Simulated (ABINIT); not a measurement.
**InTe in ABINIT: the effect of functional**

Crystal: InTe.

```
Te In
1.0
     0.00000    3.08000    3.08000
     3.08000    0.00000    3.08000
     3.08000    3.08000    0.00000
Te In
1 1
Direct
  0.50000 0.50000 0.50000
  0.00000 0.00000 0.00000
```

Alike in all runs:

```yaml
Program: ABINIT 10.8.3 (patched build)
Task: single point
Potentials_or_basis: JTH PAW PBE v2.0
Cutoff: 707 eV
k_mesh: 8 × 8 × 8
Occupations: fermi-dirac, width 0.05 eV
Spin: no spin polarisation
```

One run gave: pressure -1.6 GPa. Which functional did it use?
A. LDA
B. PW91
C. AM05
D. PBEsol
E. WC

A.

| functional | pressure (GPa) |
| --- | --- |
| PBE | 2.7 |
| LDA | -1.6 |
| PBEsol | -0.2 |
| RPBE | 4.3 |
| BLYP | 6.8 |
| AM05 | 0.1 |
| revPBE | 3.9 |
| PW91 | 2.7 |
| WC | 0.0 |

Caveats: the PAW data sets were made with another functional, which shifts forces and pressure a little (some runs).

Cost: 9 timed runs behind this (inputs of 2 atoms) took 22 to 33 s of wall time each (median 25 s), on one thread of Intel Xeon 6975P-C (Granite Rapids). The hosts were shared with other jobs, which can slow a run.
